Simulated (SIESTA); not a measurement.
The system is BiClO.

```
Bi Cl O
1.0
     3.88551    0.00000    0.00000
     0.00000    3.88551    0.00000
     0.00000    0.00000    7.34890
Bi Cl O
2 2 2
Direct
  0.00000 0.50000 0.67096
  0.50000 0.00000 0.32904
  0.50000 0.00000 0.85280
  0.00000 0.50000 0.14720
  0.50000 0.50000 0.50000
  0.00000 0.00000 0.50000
```

Base run:

* Program: SIESTA 5.4.2
* Functional: PBEsol
* Potentials or basis: PseudoDojo 0.4 standard (PBEsol files)
* Basis: DZP (energy shift 0.003 Ry; two zetas on semicore shells)
* Grid cutoff: 800 Ry
* Energy shift: 0.003 Ry
* k mesh: 7 × 7 × 4
* Occupations: fermi-dirac, width 0.05 eV
* Spin: no spin polarisation

Its results: band gap on the k mesh 2.43 eV, indirect (least direct gap 2.80 eV); pressure 2.5 GPa; largest force 0.711 eV/Å.

Problem. The run is repeated on the same cell with these changes: functional from PBEsol to BLYP; potentials or basis from PseudoDojo 0.4 standard (PBEsol files) to PseudoDojo 0.4 standard (PBE files). What comes out?

Solution. Band gap on the k mesh 2.59 eV, indirect (least direct gap 2.94 eV); pressure 11.6 GPa; largest force 1.222 eV/Å.

Caveats: spin-orbit coupling is left out, which as a rule narrows the gap of such compounds by several tenths of an eV; the basis of atomic orbitals isn't converged, which shifts pressures, moduli and gaps; the potentials were made for another functional, which shifts forces and pressure (some runs).

Not every run made on this cell is shown here.

Wall-clock times with 6 atoms in the input: BLYP band structure, 88 s on one thread of Intel Xeon 6975P-C (Granite Rapids); PBEsol band structure, 1.9 min on one thread of Arm Neoverse V1. Launch command of the longer: `siesta BiClO.fdf > BiClO.out 2>&1`. This isn't a like-for-like benchmark. The hosts were shared, so the times are rough.
